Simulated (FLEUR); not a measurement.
Input of a FLEUR MaX-R8.1 (later development tree) run:

inp.xml

```xml
<?xml version="1.0" encoding="UTF-8" standalone="no"?>
<fleurInput fleurInputVersion="0.39">
   <comment>
      NiO2                                                                                                
   </comment>
   <calculationSetup>
      <cutoffs Kmax="5.33" Gmax="16.5" GmaxXC="16.5" numbands="0"/>
      <scfLoop itmax="100" minDistance="0.0002" maxIterBroyd="50" imix="Anderson" alpha="0.05" precondParam="0.0" spinf="2.0" sdNocoIR="T"/>
      <coreElectrons ctail="T" frcor="F" kcrel="0" coretail_lmax="0"/>
      <xcFunctional name="PBEs" relativisticCorrections="F"/>
      <magnetism jspins="2"/>
      <soc l_soc="F" theta="0.0" phi="0.0" spav="F"/>
      <expertModes spex="0" secvar="F"/>
      <geometryOptimization l_f="F" forcealpha="1.0" forcemix="BFGS" epsdisp="0.00001" epsforce="0.00001"/>
      <ldaU l_linMix="F" mixParam="0.05" spinf="1.0"/>
   </calculationSetup>
   <cell>
      <bzIntegration valenceElectrons="30.0" mode="hist" fermiSmearingEnergy="0.00183747">
         <kPointListSelection listName="default-1"/>
         <!-- k-points included here -->
         <xi:include xmlns:xi="http://www.w3.org/2001/XInclude" href="kpts.xml"> </xi:include>
      </bzIntegration>
      <!-- symmetry operations included here -->
      <xi:include xmlns:xi="http://www.w3.org/2001/XInclude" href="sym.xml"> </xi:include>
      <bulkLattice scale="1.0">
         <bravaisMatrix>
            <row-1>    5.2889312073472103     0.0000000000000000     0.0000000000000000</row-1>
            <row-2>   -2.6444656036736052     4.5803487845421227     0.0000000000000000</row-2>
            <row-3>    0.0000000000000000     0.0000000000000000     8.7272711386348156</row-3>
         </bravaisMatrix>
      </bulkLattice>
   </cell>
   <atomSpecies>
      <species name="Nickel (Ni1.000" element="Ni" atomicNumber="28">
         <mtSphere radius="1.84" gridPoints="615" logIncrement="0.02"/>
         <atomicCutoffs lmax="8" lnonsphr="8"/>
         <electronConfig flipSpins="F">
            <coreConfig>(1s1/2) (2s1/2) (2p1/2) (2p3/2)</coreConfig>
            <valenceConfig>(3s1/2) (3p1/2) (3p3/2) (4s1/2) (3d3/2) (3d5/2)</valenceConfig>
            <stateOccupation state="(3d3/2)" spinUp="1.6" spinDown="1.6"/>
            <stateOccupation state="(3d5/2)" spinUp="2.9" spinDown="1.9"/>
         </electronConfig>
         <energyParameters s="4" p="4" d="3" f="4"/>
         <ldaU l="2" U="2" J="0.0" l_amf="F"/>
         <lo type="SCLO" l="0" n="3" eDeriv="0"/>
         <lo type="SCLO" l="1" n="3" eDeriv="0"/>
         <lo type="SCLO" l="1" n="3" eDeriv="1"/>
         <lo type="SCLO" l="3" n="4" eDeriv="2"/>
      </species>
      <species name="Oxygen (O)" element="O" atomicNumber="8">
         <mtSphere radius="1.41" gridPoints="471" logIncrement="0.022"/>
         <atomicCutoffs lmax="8" lnonsphr="8"/>
         <electronConfig flipSpins="F">
            <coreConfig>(1s1/2)</coreConfig>
            <valenceConfig>(2s1/2) (2p1/2) (2p3/2)</valenceConfig>
            <stateOccupation state="(2p1/2)" spinUp="0.666667" spinDown="0.666667"/>
            <stateOccupation state="(2p3/2)" spinUp="1.333333" spinDown="1.333333"/>
         </electronConfig>
         <energyParameters s="2" p="2" d="3" f="4"/>
         <lo type="SCLO" l="0" n="2" eDeriv="2"/>
         <lo type="SCLO" l="1" n="2" eDeriv="2"/>
         <lo type="SCLO" l="2" n="3" eDeriv="2"/>
      </species>
   </atomSpecies>
   <atomGroups>
      <atomGroup species="Nickel (Ni1.000">
         <relPos label="                   1">.0000000000 .0000000000 1.000/2.000</relPos>
         <force calculate="T" relaxXYZ="TTT"/>
      </atomGroup>
      <atomGroup species="Oxygen (O)">
         <relPos label="                   2">1.000/3.000 -1.000/3.000 .2939610000</relPos>
         <relPos label="                   3">-1.000/3.000 1.000/3.000 -.2939610000</relPos>
         <force calculate="T" relaxXYZ="TTT"/>
      </atomGroup>
   </atomGroups>
   <output dos="F" band="F" slice="F">
      <checks vchk="F" cdinf="F"/>
      <bandDOS minEnergy="-.5*Htr" maxEnergy="0.5*Htr" sigma="0.015" storeEVData="T"/>
      <vacuumDOS vacdos="F" integ="F" star="F" nstars="0" locx1="0.0" locy1="0.0" locx2="0.0" locy2="0.0" nstm="0" tworkf="0.0"/>
      <unfoldingBand unfoldBand="F" supercellX="1" supercellY="1" supercellZ="1"/>
      <plotting iplot="0" polar="F">
         <plot TwoD="T" vec1="  1.0  0.0  0.0" vec2="  0.0  1.0  0.0" vec3="  0.0  0.0  1.0" zero="  0.0  0.0  0.0" file="plot"/>
      </plotting>
      <chargeDensitySlicing numkpt="0" minEigenval="0.0" maxEigenval="0.0" nnne="0" pallst="F"/>
      <specialOutput eonly="F"/>
      <moessbauerParams electricFieldGradient="T" isomerShift="T" coreHyperfine="T" valenceHyperfine="T"/>
      <magneticCircularDichroism mcd="F" energyLo="-10.0" energyUp="0.0"/>
   </output>
  <!-- We include the file relax.xml here to enable relaxations (see documentation) -->
  <xi:include xmlns:xi="http://www.w3.org/2001/XInclude" href="relax.xml"> <xi:fallback/> </xi:include>
</fleurInput>
```

File crystal.txt:

```
NiO2
&input cartesian=F /
2.7987818650  0.0000000000  0.0000000000
-1.3993909325  2.4238161948  0.0000000000
0.0000000000  0.0000000000  4.6182730000
1.8897261246
1.0 1.0 1.0

3
28 0.0000000000  0.0000000000  0.5000000000 : 1.000
8 0.3333333333  0.6666666667  0.2939610000
8 0.6666666667  0.3333333333  0.7060390000

&kpt div1=9 div2=9 div3=5 gamma=T /
```

Potentials or basis: all-electron, FLAPW.

Launch:

```console
$ inpgen -f crystal.txt -profile fastHighL
$ # inp.xml edited to the form shown
$ fleur_MPI
```

Problem. Estimate the net moment.

Solution. 0.00 μB per cell.

Problem. Predict the band gap on the k mesh.

Solution. 1.41 eV, indirect (least direct gap 1.51 eV).

Core levels (eV from the Fermi level):
| atom | levels |
| --- | --- |
| 1 Ni | 1s1/2 -8195.2, 2s1/2 -973.5, 2p1/2 -848.5, 2p3/2 -831.0 |
| 2 O | 1s1/2 -503.6 |
| 3 O | 1s1/2 -503.6 |

Caveat: an odd mesh through Γ misses points on the zone boundary, where band edges often lie. The state reached can hang on the start; a lower one may exist.

Cost: the PBEsol+U single point behind this (3 atoms in its input) took 4 min of wall time on one thread of Arm Neoverse V2. Command: `inpgen -f crystal.txt -profile fastHighL; fleur_MPI`. The host was shared with other jobs, which can slow a run.
